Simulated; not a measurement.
Runs of the program on TiSe2. The structure is trigonal, space group P-3m1 (No. 164). Conventional cell: a = 3.536 Å, b = 3.536 Å, c = 6.004 Å, α = 90.00°, β = 90.00°, γ = 120.00°. Se (site symmetry 3m) is surrounded by 3 Ti at 2.55 Å. Ti (site symmetry -3m) is surrounded by 6 Se at 2.55 Å.

```csv
task,level,cell,k mesh,cutoff (eV),smearing,points for each segment of the path,atoms under strain,gap on the mesh (eV),pressure (GPa),largest force (eV/Å)
band structure,r2SCAN50,as given,5 × 5 × 3,500,fermi-dirac 0.05 eV,4,-,2.20,(b),0.69
single point,PBE,as given,9 × 9 × 5,420,gaussian 0.012 eV,-,-,none,1.4,0.07
band structure,r2SCAN,as given,9 × 9 × 5,500,fermi-dirac 0.05 eV,14,-,none,(a),(c)
elastic constants,LDA,as given,7 × 7 × 4,420,fermi-dirac 0.05 eV,-,relaxed,none,-3.6,-
relaxation of cell and atoms,BLYP,relaxed,9 × 9 × 5,420,fermi-dirac 0.05 eV,-,-,-,0.0,-
```

Alike in all rows: potentials or basis built-in PAW; no spin polarisation.

Task: Fill in the values left out.

Result: (a) 0.9; (b) -0.6; (c) 0.16.

Caveats: the PAW data sets come from PBE, with cores solved anew for the run's functional, which leaves a small shift of forces and pressure (some runs); the k mesh misses the band edges, so the gap on the mesh is wider than the one along the path (some runs); the thresholds are loose for stress (some runs); this functional lacks dispersion, which binds the layers, so the pressure and a relaxed spacing across them are unreliable (some runs); the cell is more than 3 GPa from zero pressure, which shifts response properties (some runs); elastic constants of metals need much finer meshes, so these are rough (some runs).

A k mesh can miss the band edges, and the runs leave out spin-orbit coupling on Se.

A gap of «none» marks a metal or a gap under the smearing width.

Wall times with 3 atoms in the input: PBE single point, 3.8 s; r2SCAN band structure, 17 s; LDA elastic-constant run, 1.8 min; BLYP cell relaxation, 2.2 min; r2SCAN50 band structure, 14 min. They ran on 2 threads of Intel Xeon at 2.5 GHz (Skylake/Cascade Lake). Launch command: `dft run input.yaml --threads 2 --pin off --max-ram 5632MiB --backend cpu --events-out ev --progress --plain --runs-dir out`. The times give a sense of scale, and aren't a controlled comparison. The hosts were shared, and the program was a development build.
